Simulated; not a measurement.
Crystal: EuCd2P2.

```
Eu Cd P
1.0
     4.33973    0.00000    0.00000
    -2.16986    3.75832    0.00000
     0.00000    0.00000    7.13262
Eu Cd P
1 2 2
Cartesian
  0.0000 0.0000 0.0000
  0.0000 2.5055 4.5535
  2.1699 1.2528 2.5791
  0.0000 2.5055 1.7620
  2.1699 1.2528 5.3707
```

The cell is a database's computed one.

Base run:

* Program: an electronic-structure code
* Functional: PBEsol
* Potentials or basis: built-in PAW
* Cutoff: 420 eV (not typed: the program's choice for these potentials)
* k mesh: 7 × 7 × 4
* Occupations: fermi-dirac, width 0.05 eV
* Spin: collinear spin, ferromagnetic start
* Starting moments: [7.0, 0.0, 0.0, 0.0, 0.0] μB

Its results: band gap on the k mesh none (metal or under the smearing width); pressure -2.9 GPa; net moment 6.97 μB per cell; site moments Eu +6.76; Cd +0.00; P -0.02 μB; largest force 0.064 eV/Å.

The run is repeated on the same cell with these changes: hubbard terms from none to Eu f U = 5 eV; hubbard projectors from none to ortho-atomic (the default). What comes out?

Band gap on the k mesh 0.27 eV, direct; pressure -2.2 GPa; net moment 7.00 μB per cell; site moments Eu +6.87; Cd -0.00; P -0.03 μB; largest force 0.078 eV/Å.

The U term pushes filled and empty states of the shell apart.

Caveats: spin-orbit coupling is left out, which moves the levels of the heavy elements; a cell with one magnetic atom can't hold antiferromagnetic order, which such compounds often take; the PAW data sets come from PBE, with cores solved anew for the run's functional, which leaves a small shift of forces and pressure; the density of states is complete only up to the lowest level of the last band computed; without U or exact exchange the f levels are misplaced, which can close gaps and shift moments and volumes (some runs); the magnetic or orbital state may not be the lowest (some runs); odd divisions of the mesh miss points on the zone boundary, where band edges often lie, so the gap on the mesh can be too wide (some runs).

A k mesh can miss the band edges.

Timing: of two timed runs behind this (inputs of 5 atoms), the shorter took 20 s of wall time and the longer 28 s, on 2 threads of Intel Xeon Platinum 8488C (Sapphire Rapids). Launch command: `dft run input.yaml --threads 2 --pin off --max-ram 5632MiB --backend cpu --events-out ev --progress --plain --runs-dir out`. The hosts were shared, so the times are rough. The program was a development build.
